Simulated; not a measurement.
The calculation used DFT PBE+D3(BJ), scalar-relativistic, plane waves, PAW. All cells share a 420 eV cutoff and Γ-centred k meshes spaced at most about 0.3 Å⁻¹ (2π included). No spin polarisation.

Each guess is relaxed in cell and atoms at zero pressure, on a coarse mesh first where it starts far from rest and then on a converged one. The steps can't lower the symmetry of the start, but it can rise. Energies are static (0 K, no zero-point motion).

This guess for ZnH2O2 isn't its lowest structure:

```cif
data_structure
_symmetry_space_group_name_H-M 'R-3m:H'
_symmetry_Int_Tables_number 166
_cell_length_a 3.2393
_cell_length_b 3.2393
_cell_length_c 18.0878
_cell_angle_alpha 90.000
_cell_angle_beta 90.000
_cell_angle_gamma 120.000
_cell_volume 164.37
loop_
_atom_site_label
_atom_site_type_symbol
_atom_site_symmetry_multiplicity
_atom_site_Wyckoff_symbol
_atom_site_fract_x
_atom_site_fract_y
_atom_site_fract_z
_atom_site_occupancy
Zn1 Zn 3 a 0.00000 0.00000 0.00000 1
H1 H 6 c 0.00000 0.00000 0.22140 1
O1 O 6 c 0.66667 0.33333 0.05797 1
```

Question: Where does the relaxation end?

Answer: R-3m at 11.0 Å³/atom → R-3m at 8.5 Å³/atom. Conventional cell: a = 3.206 Å, c = 14.345 Å. Around Zn lie 6 O at 2.12 Å; H has 1 O at 0.97 Å; O is surrounded by 1 H at 0.97 Å and 3 Zn at 2.12 Å.

```cif
data_structure
_symmetry_space_group_name_H-M 'R-3m:H'
_symmetry_Int_Tables_number 166
_cell_length_a 3.2057
_cell_length_b 3.2057
_cell_length_c 14.3448
_cell_angle_alpha 90.000
_cell_angle_beta 90.000
_cell_angle_gamma 120.000
_cell_volume 127.66
loop_
_atom_site_label
_atom_site_type_symbol
_atom_site_symmetry_multiplicity
_atom_site_Wyckoff_symbol
_atom_site_fract_x
_atom_site_fract_y
_atom_site_fract_z
_atom_site_occupancy
Zn1 Zn 3 a 0.00000 0.00000 0.00000 1
H1 H 6 c 0.00000 0.00000 0.19316 1
O1 O 6 c 0.66667 0.33333 0.07252 1
```

Question: Compare it with the lowest ZnH2O2 structure at this level.

Answer: It lies 66 meV/atom above the lowest of the 3 forms computed, a structure that the Crystallography Open Database (COD) lists. Space group P2_12_12_1 (No. 19), orthorhombic, a = 4.820 Å, b = 5.071 Å, c = 8.584 Å. Around Zn lie 4 O at 1.96–1.99 Å; H on its first site has 1 O at 1.00 Å; H on its second site is surrounded by 1 O at 1.00 Å; around O on its first site lie 1 H at 1.00 Å, 1 H at 1.69 Å and 2 Zn at 1.96–1.99 Å; 1 more site not described. That form has 10.5 Å³/atom and a gap of 3.04 eV on its mesh; the guess's end has 2.36 eV. Counting O atoms around H and Zn (those within 1.25 times the shortest such distance or 1.15 times the sum of covalent radii), the guess's end has Zn 6, H 1 and the lowest form has Zn 4, H 1. Shaken at random and relaxed again, the guess's end came back.

Kohn–Sham gaps at this level usually fall short of measured ones. With hydrogen, zero-point motion can shift such differences by 10 meV/atom or more. Some candidate types were left out of the draw beforehand, so a known form may be missing.
